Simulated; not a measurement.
# GaN with Gd replacing Ga, one structure, two calculations

Cell: a supercell of GaN (wurtzite type, P6_3mc) built from a structure deposited in the COD, with the ions relaxed around the defect (PBE).

```yaml
crystal:
  lattice:
    - [6.36000, 0.00000, 0.00000]
    - [-3.18000, 5.50792, 0.00000]
    - [0.00000, 0.00000, 10.33200]
  atoms:
    - { symbol: Gd, position: [0.16732, 0.33381, 0.00518] }
    - { symbol: Ga, position: [0.16732, 0.33381, 0.49786] }
    - { symbol: Ga, position: [0.17114, 0.83572, 0.99713] }
    - { symbol: Ga, position: [0.16417, 0.83224, 0.49999] }
    - { symbol: Ga, position: [0.66542, 0.33000, 0.99712] }
    - { symbol: Ga, position: [0.66890, 0.33697, 0.49999] }
    - { symbol: Ga, position: [0.66541, 0.83572, 0.99712] }
    - { symbol: Ga, position: [0.66890, 0.83224, 0.49999] }
    - { symbol: Ga, position: [0.33671, 0.16443, 0.25641] }
    - { symbol: Ga, position: [0.33643, 0.16471, 0.74352] }
    - { symbol: Ga, position: [0.33671, 0.67259, 0.25641] }
    - { symbol: Ga, position: [0.33643, 0.67202, 0.74352] }
    - { symbol: Ga, position: [0.82855, 0.16443, 0.25641] }
    - { symbol: Ga, position: [0.82912, 0.16471, 0.74352] }
    - { symbol: Ga, position: [0.83399, 0.66715, 0.24687] }
    - { symbol: Ga, position: [0.83399, 0.66715, 0.75026] }
    - { symbol: N, position: [0.16733, 0.33382, 0.21749] }
    - { symbol: N, position: [0.16732, 0.33381, 0.68825] }
    - { symbol: N, position: [0.16889, 0.83460, 0.18701] }
    - { symbol: N, position: [0.16289, 0.83160, 0.68561] }
    - { symbol: N, position: [0.66654, 0.33225, 0.18700] }
    - { symbol: N, position: [0.66954, 0.33825, 0.68561] }
    - { symbol: N, position: [0.66654, 0.83460, 0.18701] }
    - { symbol: N, position: [0.66954, 0.83160, 0.68561] }
    - { symbol: N, position: [0.33594, 0.16520, 0.44279] }
    - { symbol: N, position: [0.34755, 0.15359, 0.92762] }
    - { symbol: N, position: [0.33594, 0.67105, 0.44279] }
    - { symbol: N, position: [0.34755, 0.69427, 0.92762] }
    - { symbol: N, position: [0.83009, 0.16520, 0.44279] }
    - { symbol: N, position: [0.80687, 0.15359, 0.92762] }
    - { symbol: N, position: [0.83399, 0.66715, 0.43453] }
    - { symbol: N, position: [0.83399, 0.66715, 0.93935] }
```

Atoms are numbered from 1 in the order listed; like atoms form one site, named after its first atom.

First run. The numbers come from a DFT calculation (PBE, plane waves and PAW, scalar-relativistic, collinear spin, 420 eV cutoff, Γ-centred 4×4×2 k-points, Fermi–Dirac smearing 0.01 eV). Start moments as typed (μB): 7 on each Gd, none on the rest.

```csv
site,atom,V_zz (10²¹ V/m²),η,m (μB)
Gd,1,-7.82,0.00,6.68
Ga2,2,1.80,0.00,0.00
Ga3,3,3.40,0.58,0.00
Ga4,4,-0.47,0.03,0.00
Ga9,9,2.07,0.91,0.00
Ga10,10,1.24,0.22,0.00
Ga15,15,0.20,0.00,0.00
Ga16,16,0.64,0.00,0.00
N17,17,-5.86,0.00,-0.01
N18,18,-0.039,0.00,0.01
N19,19,0.40,0.77,0.00
N20,20,-0.42,0.73,0.00
N25,25,-0.98,0.22,0.00
N26,26,-5.65,0.01,-0.02
```

Second run. The same atoms and settings, except that the functional is r2SCAN and the cutoff is 500 eV.

Task: What does the second run give?

Result: 

| site | atom | V_zz | η | change of V_zz | m (μB) |
| --- | --- | --- | --- | --- | --- |
| Gd | 1 | -8.47 | 0.00 | -0.65 | 6.76 |
| Ga2 | 2 | 1.91 | 0.00 | +0.11 | 0.00 |
| Ga3 | 3 | 3.47 | 0.54 | +0.07 | 0.00 |
| Ga4 | 4 | -0.45 | 0.05 | +0.02 | 0.00 |
| Ga9 | 9 | 2.09 | 0.88 | +0.02 | 0.00 |
| Ga10 | 10 | 1.25 | 0.25 | +0.01 | 0.00 |
| Ga15 | 15 | 0.23 | 0.00 | +0.03 | 0.00 |
| Ga16 | 16 | 0.68 | 0.00 | +0.04 | 0.00 |
| N17 | 17 | -6.00 | 0.00 | -0.14 | -0.02 |
| N18 | 18 | -0.013 | 0.00 | +0.03 | 0.00 |
| N19 | 19 | 0.40 | 0.86 | 0.00 | 0.00 |
| N20 | 20 | -0.43 | 0.76 | -0.01 | 0.00 |
| N25 | 25 | -1.03 | 0.22 | -0.05 | 0.00 |
| N26 | 26 | -5.78 | 0.00 | -0.13 | -0.02 |

The largest change of V_zz is on Gd, from -7.82 to -8.47. In per cent, |V_zz| changes by +8 on Gd, +1 to +7 on Ga, +2 to +5 on N (all sites that start above 0.5). The table leaves out 2 of the 16 sites, with |V_zz| up to 0.17; their tensors move by 0.01 at most along any direction. The statements above cover all sites.

The defect repeats with the cell of 32 atoms, so it feels its images: sites between two images don't show the values beside a lone defect, and zeros or small values of η there can come from the images' arrangement. Ga and N carry a gradient in the pure host already, so the values there aren't the defect's effect alone. Without spin–orbit coupling the gradients at and beside Gd can be off by some per cent, at some sites by more.
For the first run: The centre was started off its lattice site, so that it could distort. The cell keeps the host's lattice, where the PBE pressure is 14 GPa.
For the second run: The program didn't check the stability of this electronic state in full, so a lower one may lie near. The cell keeps the host's lattice, where the r2SCAN pressure is 8 GPa.

Of two timed runs behind this (inputs of 32 atoms), the shorter took 3.6 min of wall time and the longer 10 min, on 4 threads of Intel Xeon at 2.5 GHz (Skylake/Cascade Lake). Launch command: `dft run input.yaml --threads 4 --pin off --max-ram 10240MiB --backend cpu --events-out ev --progress --plain --runs-dir out`. The machines were shared, so the times are rough. The program was a development build.
